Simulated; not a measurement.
## H interstitial in Ga₂AsP

Method: DFT PBE, scalar-relativistic, plane waves, PAW. Settings: 420 eV cutoff, 2×2×2 k-mesh, shifted by half a step, Gaussian smearing of 0.01 eV, collinear spin in charge 0 alone.

Host crystal, relaxed:

```cif
data_structure
_symmetry_space_group_name_H-M 'P 1'
_symmetry_Int_Tables_number 1
_cell_length_a 6.8917
_cell_length_b 6.8917
_cell_length_c 6.8917
_cell_angle_alpha 33.535
_cell_angle_beta 33.535
_cell_angle_gamma 33.535
_cell_volume 88.98
loop_
_atom_site_label
_atom_site_type_symbol
_atom_site_fract_x
_atom_site_fract_y
_atom_site_fract_z
_atom_site_occupancy
Ga1 Ga 0.99746 0.99746 0.99746 1
Ga2 Ga 0.50264 0.50264 0.50264 1
P1 P 0.62505 0.62505 0.62505 1
As1 As 0.12485 0.12485 0.12485 1
```

Supercell of 28 atoms, rows in host cell vectors: 0 -1 2; 2 0 -1; -1 2 0. Atoms relax at the host's cell from a start displaced at random by 0.06 Å near the defect, so other minima may exist. The cell is small, so energies carry finite-size errors of tenths of an eV. The host's Kohn–Sham gap is 0.73 eV. Atoms are taken from and returned to the elements' standard states. Charged cells are corrected for image charges with the computed static dielectric tensor (mean 14.6) and aligned with the host's potential at far atoms (alignment terms reach 0.04 eV; the program doubts the alignment in some charges, where it is up to 0.04 eV). No band-filling term is added, and the Fermi level counts from the host's valence band top.

Defect: H interstitial at (0.357, 0.393, 0.393) of the host cell.

What is the formation energy of the neutral defect?

2.11 eV.

Does the neutral defect carry a moment, and how do its surroundings relax?

It changes the cell's moment by 1.00 μB. The nearest neighbours before are 1 Ga at 2.37 Å, 2 Ga at 2.46 Å, 1 Ga at 2.57 Å, 2 As at 2.71 Å, 1 As at 2.81 Å, 1 P at 2.81 Å; after relaxation the atoms near the site are 1 Ga at 1.87 Å, 1 As at 2.30 Å, 1 Ga at 2.40 Å, 2 P at 2.78 Å, 2 Ga at 2.83 Å; the largest move is 0.57 Å.

Charges +1, 0, -1 were computed. Which is stable where in the gap?

Among the charges computed the stable one is +1 at the valence band top, changing to -1 at 0.60 eV. Other sites of the defect weren't tried. Levels between neighbouring charges: (+1/0) 1.18 eV, (0/-1) 0.02 eV.

Run times: 8 of the runs behind this (inputs of 2 to 29 atoms) took 4.1 s to 3.8 min of wall time each (median 24 s), on 1 to 4 threads of Arm Neoverse V2 or Intel Xeon 6975P-C (Granite Rapids), where recorded. Of these: PBE single point (28 atoms), 20 s on 4 threads; PBE relaxation (3 runs, 29 atoms), 94 s to 3.8 min each on 4 threads. Launch command of the longest: `dft run input.yaml --threads 4 --pin off --max-ram 10240MiB --backend cpu --events-out ev --progress --plain --runs-dir out`. This isn't a like-for-like benchmark. Some machines were shared with other jobs. The program was a development build.
